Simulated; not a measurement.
Crystal: MnNi3.

```
CELL_PARAMETERS angstrom
3.59300 0.00000 0.00000
0.00000 3.59300 0.00000
0.00000 0.00000 3.59300
ATOMIC_POSITIONS crystal
Ni 0.50000 0.50000 0.00000
Ni 0.50000 0.00000 0.50000
Ni 0.00000 0.50000 0.50000
Mn 0.00000 0.00000 0.00000
```

Base run:

* Program: an electronic-structure code
* Functional: PBEsol
* Potentials or basis: built-in PAW
* Cutoff: 420 eV
* Density cutoff: 1680 eV
* k mesh: 7 × 7 × 7
* Occupations: fermi-dirac, width 0.05 eV
* Spin: collinear spin, ferromagnetic start
* Starting moments: [1.0, 1.0, 1.0, 4.0] μB

Its results: band gap on the k mesh none (metal or under the smearing width); net moment 4.81 μB per cell; site moments Ni +0.56; Mn +3.17 μB.

Q: The run is repeated on the same cell with these changes: functional from PBEsol to r2SCANh; cutoff from 420 eV to 500 eV; density cutoff from 1680 eV to 2000 eV; k mesh from 7 × 7 × 7 to 4 × 4 × 4. What comes out?

A: Band gap on the k mesh none (metal or under the smearing width); net moment 5.72 μB per cell; site moments Ni +0.81; Mn +3.75 μB.

Several settings changed at once, so the effect can't be laid on one alone.

Caveats: some runs use coarse meshes; the magnetic or orbital state may not be the lowest (some runs).

Not every run made on this cell is shown here.

Wall times with 4 atoms in the input: PBEsol single point, 7.9 s on one thread of Intel Xeon at 2.3 GHz; r2SCANh single point, 93 s on 2 threads of Arm Neoverse V1. The times give a sense of scale, and aren't a controlled comparison. The hosts were shared, and the program was a development build.
